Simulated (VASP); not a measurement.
Input of a VASP 6.6.1 run:

Contents of INCAR:

```
SYSTEM = Bi2Ru2O7
ALGO = Normal
EDIFF = 1E-7
EDIFFG = -0.005
ENCUT = 600
IBRION = 2
ISIF = 3
ISMEAR = 1
KPAR = 8
LASPH = .True.
LCHARG = .False.
LMIXTAU = .True.
LREAL = .False.
LWAVE = .False.
METAGGA = R2SCAN
NELM = 80
NSW = 90
PREC = Accurate
SIGMA = 0.1
```

File KPOINTS:

```
k-points
0
Gamma
  6 6 6
  0 0 0
```

File POSCAR:

```
Bi2Ru2O7                                
1.0
   -0.0000000000      5.1457794767      5.1457794767
    5.1457794767      0.0000000000      5.1457794767
    5.1457794767      5.1457794767     -0.0000000000
  Bi              Ru              O             
     4     4    14
Direct
     0.6250000000000000    0.6250000000000000    0.1250000000000000
     0.6250000000000000    0.1250000000000000    0.6250000000000000
     0.1250000000000000    0.6250000000000000    0.6250000000000000
     0.6250000000000000    0.6250000000000000    0.6250000000000000
     0.1250000000000000    0.1250000000000000    0.6250000000000000
     0.1250000000000000    0.6250000000000000    0.1250000000000000
     0.6250000000000000    0.1250000000000000    0.1250000000000000
     0.1250000000000000    0.1250000000000000    0.1250000000000000
     0.7500000000000000    0.7500000000000000    0.7500000000000000
     0.5000000000000000    0.5000000000000000    0.5000000000000000
     0.0464761501190290    0.4535238498809710    0.0464761501190290
     0.7964761501190289    0.2035238498809710    0.7964761501190289
     0.0464761501190290    0.0464761501190290    0.4535238498809710
     0.4535238498809710    0.0464761501190290    0.0464761501190290
     0.0464761501190290    0.4535238498809710    0.4535238498809710
     0.4535238498809710    0.4535238498809710    0.0464761501190290
     0.4535238498809710    0.0464761501190290    0.4535238498809710
     0.2035238498809710    0.7964761501190289    0.7964761501190289
     0.7964761501190289    0.2035238498809710    0.2035238498809710
     0.2035238498809710    0.7964761501190289    0.2035238498809710
     0.7964761501190289    0.7964761501190289    0.2035238498809710
     0.2035238498809710    0.2035238498809710    0.7964761501190289
```

Potentials or basis: VASP PAW PBE potentials, release 64 (Bi_d, Ru_pv, O).

Launch:

```console
$ cat potpaw_PBE.64/Bi_d/POTCAR potpaw_PBE.64/Ru_pv/POTCAR potpaw_PBE.64/O/POTCAR > POTCAR
$ mpirun -np 8 vasp_std > vasp.out
```

(1) Estimate the band gap on the k mesh.

Results:

(1) none (metal or under the smearing width).

Caveat: the relaxation stopped at its first step, so nothing moved; spin-orbit coupling is left out, which moves the levels of the heavy elements.

Time and hardware: the r2SCAN cell relaxation behind this (22 atoms in its input) needed 7.4 min on 8 MPI ranks of Intel Xeon 6975P-C (Granite Rapids). The host was shared, so the time is rough.
